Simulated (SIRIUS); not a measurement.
## HgS under changes of volume

One of the cells (25.548 Å³/atom); the others are scaled copies at fixed shape and fractional positions:

```
Hg S
1.0
     0.00000    2.94523    2.94523
     2.94523    0.00000    2.94523
     2.94523    2.94523    0.00000
Hg S
1 1
Direct
  0.00000 0.00000 0.00000
  0.75000 0.75000 0.75000
```

Measurements of this composition are mostly on another form, of space group No. 152.

* Program: SIRIUS 7.10.0
* Functional: PBE
* Potentials or basis: PseudoDojo 0.4.1 PBE standard (scalar relativistic)
* Cutoff: 915 eV
* Density cutoff: 3659 eV
* k mesh: 8 × 8 × 8
* Occupations: fermi-dirac, width 0.05 eV
* Spin: no spin polarisation

```csv
volume (Å³/atom),energy over the lowest point (meV/atom),pressure (GPa)
23.544,82.45,9.1
24.045,56.76,7.3
24.546,36.57,5.6
25.548,?,?
26.049,3.44,1.6
26.550,0.00,0.6
```

Task: What does the run at 25.548 Å³/atom give?

Result: Energy over the lowest point 10.40 meV/atom; pressure 2.8 GPa.

Worked out: A Birch-Murnaghan fit of order 3 (a polynomial in V^(-2/3)) to the other rows has its minimum at 26.85 Å³/atom, just outside them, with B0 = V·E''(V) = 51 GPa and B' = 4.9. It gives 10.40 meV/atom at 25.548 Å³/atom, against the run's 10.40, and -dE/dV = 2.8 GPa, against 2.8.

Energies are extrapolated to zero smearing.

Run times: 6 timed runs behind this (PBE single point; inputs of 2 atoms) took 67 to 74 s of wall time each (median 72 s), on one thread of Arm Neoverse V1. The hosts were shared with other jobs, which can slow a run.
